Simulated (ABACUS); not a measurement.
Input of an ABACUS 3.10.1 run:

File INPUT:

```
INPUT_PARAMETERS
suffix              SiC
calculation         nscf
basis_type          pw
pseudo_dir          ./
symmetry            -1
dft_functional      MGGA_X_R2SCAN+MGGA_C_R2SCAN
ecutwfc             95.0
pseudo_rcut         10
nspin               1
nbands              14
ks_solver           dav
smearing_method     fd
smearing_sigma      0.00367493
scf_thr             1e-08
scf_nmax            100
mixing_type         broyden
mixing_beta         0.7
mixing_tau          1
init_chg            file
pw_diag_thr         1e-07
out_band            1
kpar                4
```

The input STRU:

```
ATOMIC_SPECIES
Si 28.0850 Si_ONCV_PBE-1.2.upf
C 12.0110 C_ONCV_PBE-1.2.upf

LATTICE_CONSTANT
1.8897261246

LATTICE_VECTORS
0.0000000000 2.1790000000 2.1790000000
2.1790000000 0.0000000000 2.1790000000
2.1790000000 2.1790000000 0.0000000000

ATOMIC_POSITIONS
Direct

Si
0.0
1
0.0000000000 0.0000000000 0.0000000000 1 1 1

C
0.0
1
0.7500000000 0.7500000000 0.7500000000 1 1 1
```

The input KPT:

```
K_POINTS
12
Line
0.00000000 0.00000000 0.00000000 10 // G
0.50000000 0.00000000 0.50000000 10 // X
0.50000000 0.25000000 0.75000000 10 // W
0.37500000 0.37500000 0.75000000 10 // K
0.00000000 0.00000000 0.00000000 10 // G
0.50000000 0.50000000 0.50000000 10 // L
0.62500000 0.25000000 0.62500000 10 // U
0.50000000 0.25000000 0.75000000 10 // W
0.50000000 0.50000000 0.50000000 10 // L
0.37500000 0.37500000 0.75000000 1 // K
0.62500000 0.25000000 0.62500000 10 // U
0.50000000 0.00000000 0.50000000 1 // X
```

Potentials or basis: SG15 ONCV 1.2 PBE, plane waves.

Launch:

```sh
$ OMP_NUM_THREADS=1 mpirun -np 4 abacus > log
```

Q: What does it give for the band gap along the path?

A: 1.72 eV, indirect (least direct gap 5.07 eV).

Levels at the corners of the path, in eV from the Fermi level:
```
point  band 1  band 2  band 3  band 4  band 5  band 6  band 7  band 8
    Γ  -17.18   -0.86   -0.86   -0.86    5.73    6.95    6.95    6.95
    X  -12.08   -9.03   -4.21   -4.21    0.86    3.86   14.30   14.30
    W  -11.87   -8.24   -6.05   -5.69    4.90    9.24    9.24    9.60
    K  -12.09   -8.49   -6.60   -3.59    2.66    7.50   11.88   12.53
    Γ  -17.18   -0.86   -0.86   -0.86    5.73    6.95    6.95    6.95
    L  -13.56   -9.75   -1.98   -1.98    4.95    6.90    6.90   10.10
    U  -12.09   -8.49   -6.60   -3.59    2.66    7.50   11.88   12.53
    W  -11.87   -8.24   -6.05   -5.69    4.90    9.24    9.24    9.60
    L  -13.56   -9.75   -1.98   -1.98    4.95    6.90    6.90   10.10
    K  -12.09   -8.49   -6.60   -3.59    2.66    7.50   11.88   12.53
    U  -12.09   -8.49   -6.60   -3.59    2.66    7.50   11.88   12.53
    X  -12.08   -9.03   -4.21   -4.21    0.86    3.86   14.30   14.30
```

Caveat: the density is read from an earlier self-consistent run, whose mesh may be coarse.

**The experiment to reproduce.**

From “Insight into the structural, elastic and electronic properties of a new orthorhombic 6O-SiC polytype”, 2020, pmc:7200658, for a bulk crystal of SiC: band gap 2.4 eV (indirect).

A measured gap of SiC is 2.4 eV (indirect; quoted in “Insight into the structural, elastic and electronic properties of a new orthorhombic 6O-SiC polytype”, 2020, pmc:7200658); the calculated 1.72 eV misses it by -0.68 eV. The value is that of r2SCAN, without temperature or zero-point motion.

The ABACUS run behind this (2 atoms in its input, one SCF iteration) took 20 s (wall time) on 4 MPI ranks of Intel Xeon Platinum 8488C (Sapphire Rapids). The host was shared with other jobs, which can slow a run.
